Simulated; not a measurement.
**AgBr (Fm-3m): r²SCAN against PBEsol**

```
Ag Br
1.0
     0.00000    2.89255    2.89255
     2.89255    0.00000    2.89255
     2.89255    2.89255    0.00000
Ag Br
1 1
Direct
  0.00000 0.00000 0.00000
  0.50000 0.50000 0.50000
```

This cell (24.20 Å³ an atom) was relaxed by PAW under r²SCAN, and each functional gets its own cell relaxed so. Quantity: Kohn-Sham band edges (generalised Kohn-Sham for r²SCAN; the gap between refined extrema, the direct gap on the fine mesh).

Runs: (1) r²SCAN, all-electron LAPW, scalar-relativistic; k mesh 6×6×6, fixed occupations, basis error target 1 meV/atom. (2) PBEsol, all-electron LAPW, scalar-relativistic; k mesh 6×6×6, fixed occupations, basis error target 1 meV/atom.

Under r²SCAN: gap = 1.30 eV, least direct gap = 3.21 eV, electron conductivity mass = 0.217 mₑ, ε∞ without local fields (PAW) = 5.36.

Question: Which way does PBEsol move the volume, and by how much?

Answer: a = 5.675 Å, 22.85 Å³ an atom: 5.6 % smaller.

Question: What does PBEsol give for these quantities?

Answer: 

| quantity | r²SCAN | PBEsol | change |
| --- | --- | --- | --- |
| gap | 1.30 eV | 0.50 eV | -62 % |
| least direct gap | 3.21 eV | 2.57 eV | -20 % |
| electron conductivity mass | 0.217 mₑ | 0.181 mₑ | -16 % |
| ε∞ without local fields (PAW) | 5.36 | 6.86 | +28 % |

Known limits: no spin-orbit coupling on heavy atoms; semilocal gaps are low, and light masses and ε∞ follow the gap.

Time and hardware: 6 timed runs behind this (inputs of 2 atoms) needed 4.1 to 43 s of wall time each (median 27 s), on one thread of AMD EPYC 9R45 (Zen 5) or Intel Xeon Platinum 8488C (Sapphire Rapids). For example: r2SCAN band structure (2 runs), 30 to 33 s each; PBEsol band structure (2 runs), 24 to 43 s each. The times give a sense of scale, and aren't a controlled comparison. The hosts were shared, and the program was a development build.
